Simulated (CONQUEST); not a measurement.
Crystal: KNiF3.

```
Ni K F
1.0
     4.00000    0.00000    0.00000
     0.00000    4.00000    0.00000
     0.00000    0.00000    4.00000
Ni K F
1 1 3
Direct
  0.50000 0.50000 0.50000
  0.00000 0.00000 0.00000
  0.50000 0.00000 0.50000
  0.50000 0.50000 0.00000
  0.00000 0.50000 0.50000
```

- Program: CONQUEST 1.3
- Task: single point
- Functional: PBE
- Potentials or basis: PseudoDojo NC PBE, DZP, grid cutoff 150 Ha
- k mesh: 7 × 7 × 7
- Occupations: fermi-dirac, width 0.05 eV
- Spin: collinear spin, ferromagnetic start
- Starting moments: [1.0, 0.0, 0.0, 0.0, 0.0] μB

On this cell: pressure 2.9 GPa; largest force zero by symmetry; net moment 0.00 μB per cell; band gap on the k mesh none (metal or under the smearing width).

The same run follows on a disturbed copy (atoms moved at random, drawn with an rms of 0.05 Å):

```
CELL_PARAMETERS angstrom
4.00000 0.00000 0.00000
0.00000 4.00000 0.00000
0.00000 0.00000 4.00000
ATOMIC_POSITIONS crystal
Ni 0.50152 0.49493 0.49662
K 0.00796 0.00236 0.01253
F 0.49547 0.98834 0.49344
F 0.49662 0.49637 0.99979
F 0.99878 0.50259 0.48569
```

**Question.** What does the disturbed cell give?

**Answer.** The energy (extrapolated to zero smearing) moves by +3.7 meV/atom; pressure 2.9 GPa; largest force 0.394 eV/Å; net moment 0.00 μB per cell; band gap on the k mesh none (metal or under the smearing width).

Forces on the atoms (eV/Å):
```
Ni  -0.115 -0.186  0.096
K   -0.093 -0.053 -0.179
F    0.086  0.369  0.106
F    0.060 -0.034 -0.209
F    0.013 -0.097  0.171
```

Stress tensor (GPa, compression positive):
```
3.11 0.00 0.06
0.00 2.67 0.03
0.06 0.03 3.00
```

The forces don't sum to zero, so they hold noise of the program's grid.

Caveats: the basis of atomic orbitals isn't converged, which shifts pressures, moduli and gaps; semilocal functionals often make such compounds metallic where correlation or magnetic order opens a gap, which also shifts bond lengths.

Run times: of two timed runs behind this (PBE single point), the shorter took 8.4 min of wall time and the longer 12 min, on one thread of AMD EPYC 9R45 (Zen 5). Launch command: `OMP_NUM_THREADS=1 Conquest`. The hosts were shared with other jobs, which can slow a run.
